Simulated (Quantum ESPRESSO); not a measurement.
# IrPt: changing the pressure

The cell as given:

The structure is trigonal, space group R-3m (No. 166). The conventional cell has a = 2.785 Å, b = 2.785 Å, c = 13.499 Å, α = 90.00°, β = 90.00°, γ = 120.00°. Pt (site symmetry -3m) is surrounded by 6 Ir at 2.77 Å and 6 Pt at 2.78 Å. Around Ir (site symmetry -3m) lie 6 Pt at 2.77 Å and 6 Ir at 2.78 Å.

The cell comes from a database or a generator and needn't be the stable form of this composition.

Kept alike: task relaxation of cell and atoms; functional PBEsol; k mesh 11 × 11 × 11; occupations fermi-dirac, width 0.05 eV; no spin polarisation. Program: Quantum ESPRESSO, GBRV 1.5 PBEsol, cutoff 707 eV. The mesh is that of the run's cell of 2 atoms. No spin-orbit coupling.

| pressure, P (GPa) | volume (Å³/atom) |
| --- | --- |
| 0 | 14.500 |
| 2 | ? |
| 5 | 14.294 |
| 10 | 14.105 |
| 20 | 13.766 |
| 30 | 13.470 |

The relaxations keep at least the cell's symmetry (R-3m). For a metal such a mesh leaves the last digits unconverged. The runs follow the start's structure, whether or not it is the stable one at these pressures.

Task: Fit the rows shown and predict the run at 2 GPa.

Result: Murnaghan's form V = V0 (1 + B′P/B0)^(-1/B′) through the rows shown has V0 = 14.4999, B0 = 338.1 GPa and B′ = 4.9 (largest miss 0.0004); at P = 2 it gives 14.416 Å³/atom. The run gave: volume 14.415 Å³/atom.

IrPt is a very stiff metal, and each further gigapascal of pressure removes less volume than the one before. The fitted bulk modulus of 338.1 GPa lies between those of softer platinum and stiffer iridium, as expected for an alloy of these neighbours. The stiffness comes from broad, strongly overlapping 5d bands, with the sp electrons resisting compression. Platinum's extra valence electron goes largely into antibonding d states, which weakens the cohesion relative to iridium. The positive B′ reflects the steepening repulsion as the atoms are pushed together, probably from the rising kinetic energy of the sp electrons and growing overlap of the ion cores.

The prediction at 2 GPa differs from the run only in the last printed digit, so a single smooth equation of state describes this phase well. Because that point lies between fitted pressures, it tests interpolation and says little about how the form would hold beyond 30 GPa. Volumes alone also don't show whether the layered stacking compresses equally along and across the layers.

Cost: 6 timed runs behind this (PBEsol cell relaxation; inputs of 2 atoms) needed 9.2 to 11 min of wall time each (median 9.5 min), on 2 MPI ranks of Arm Neoverse V2. Launch command: `OMP_NUM_THREADS=1 mpirun -n 2 pw.x -nk 2 -in pw.in > pw.out`. The hosts were shared, so the times are rough. Quantum ESPRESSO was version 7.5.
